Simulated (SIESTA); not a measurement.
Crystal: NbC (Niobocarbide).

```xyz
2
Lattice="0.0000 2.2346 2.2346 2.2346 0.0000 2.2346 2.2346 2.2346 0.0000" Properties=species:S:1:pos:R:3 pbc="T T T"
Nb    0.0000    0.0000    0.0000
C     2.2346    2.2346    2.2346
```

Base run:

```yaml
Program: SIESTA 5.4.2
Functional: AM05
Potentials_or_basis: PseudoDojo 0.4 standard (PBEsol files)
Basis: DZP (energy shift 0.003 Ry; two zetas on semicore shells)
Grid_cutoff: 800 Ry
Energy_shift: 0.003 Ry
k_mesh: 10 × 10 × 10
Occupations: fermi-dirac, width 0.05 eV
Spin: no spin polarisation
```

Its results: band gap on the k mesh none (metal or under the smearing width); pressure -0.9 GPa.

Problem. The run is repeated on the same cell with these changes: functional from AM05 to PBEsol. What comes out?

Solution. Band gap on the k mesh none (metal or under the smearing width); pressure 0.6 GPa.

Caveats: the basis of atomic orbitals isn't converged, which shifts pressures, moduli and gaps; the potentials were made for another functional, which shifts forces and pressure (some runs).

Wall times with 2 atoms in the input: PBEsol band structure, 1.7 min on one thread of Arm Neoverse V1; AM05 band structure, 4.2 min on one thread of Intel Xeon Platinum 8175M (Skylake/Cascade Lake). This isn't a like-for-like benchmark. The hosts were shared with other jobs, which can slow a run.
